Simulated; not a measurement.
The system is NiS (Millerite).

```
Ni S
1.0
     4.80950    2.77677    1.04997
    -4.80950    2.77677    1.04997
     0.00000   -5.55353    1.04997
Ni S
3 3
Direct
  0.26362 0.00019 0.00019
  0.00019 0.00019 0.26362
  0.00019 0.26362 0.00019
  0.39160 0.72880 0.72880
  0.72880 0.72880 0.39160
  0.72880 0.39160 0.72880
```

Alike in all runs: program unnamed; functional PBE; potentials or basis built-in PAW; cutoff 420 eV (not typed: the program's choice for these potentials); k mesh 8 × 8 × 8; occupations fermi-dirac, width 0.05 eV.

The same cell was started in several ways:

```tsv
start	free energy over the lowest (meV/atom)	net moment (μB)	site or absolute moments (μB)	gap
collinear spin, program default start; fixed moment 0	0.0	0.00	-	-
collinear spin, ferromagnetic start of up to 0.5 μB; fixed moment 1.5	32.7	1.50	Ni +0.37; S +0.09	-
collinear spin, ferromagnetic start of up to 1.5 μB; fixed moment 4.5	253.1	4.50	Ni +1.04; S +0.30	-
collinear spin, ferromagnetic start of up to 1 μB; fixed moment 3	124.2	3.00	Ni +0.73; S +0.18	-
collinear spin, ferromagnetic start of up to 1.27 μB; fixed moment 3.8	188.1	3.80	Ni +0.90; S +0.24	-
collinear spin, ferromagnetic start of up to 2 μB; fixed moment 6	440.1	6.00	Ni +1.30; S +0.46	-
collinear spin, ferromagnetic start of up to 0.27 μB; fixed moment 0.8	9.1	0.80	Ni +0.19; S +0.05	-
collinear spin, ferromagnetic start of up to 0.73 μB; fixed moment 2.2	69.4	2.20	Ni +0.54; S +0.13	-
```

All polarised runs hold their moment fixed, so the table maps the energy against it. A still lower state may exist.

Caveats: the total moment is fixed, so each spin has its own Fermi level.

Timing: 8 timed runs behind this (PBE single point; inputs of 6 atoms) took 28 to 50 s of wall time each (median 36 s), on 2 threads of Arm Neoverse V1. Launch command: `dft run input.yaml --threads 2 --pin off --max-ram 5632MiB --backend cpu --events-out ev --progress --plain --runs-dir out`. The hosts were shared with other jobs. The program was a development build.
